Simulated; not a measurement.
## AlPt: the effect of functional

The system is AlPt.

```
Pt Al
1.0
     3.07080    0.00000    0.00000
     0.00000    3.07080    0.00000
     0.00000    0.00000    3.07080
Pt Al
1 1
Direct
  0.50000 0.50000 0.50000
  0.00000 0.00000 0.00000
```

Measurements of this composition are mostly on another form, of space group No. 198.

The cell isn't the ideal one: volume scaled by 0.98.

Alike in all runs:

```yaml
Program: an electronic-structure code
Task: single point
Potentials_or_basis: all-electron LAPW, scalar-relativistic
Cutoff: 233 eV (chosen from the basis error)
Basis_error_allowed: 0.001 eV/atom
k_mesh: 9 × 9 × 9
Occupations: fermi-dirac, width 0.05 eV
Spin: no spin polarisation
```

| functional | pressure (GPa) |
| --- | --- |
| LDA | -6.2 |
| PBEsol | ? |
| r2SCAN | -0.8 |

Problem. What does the run with functional PBEsol give?

Solution. Pressure -2.0 GPa.

Time and hardware: 3 timed runs behind this (inputs of 2 atoms) took 8.2 to 11 s of wall time each, on one thread of AMD EPYC 7R43 (Zen 3). The hosts were shared, and the program was a development build.
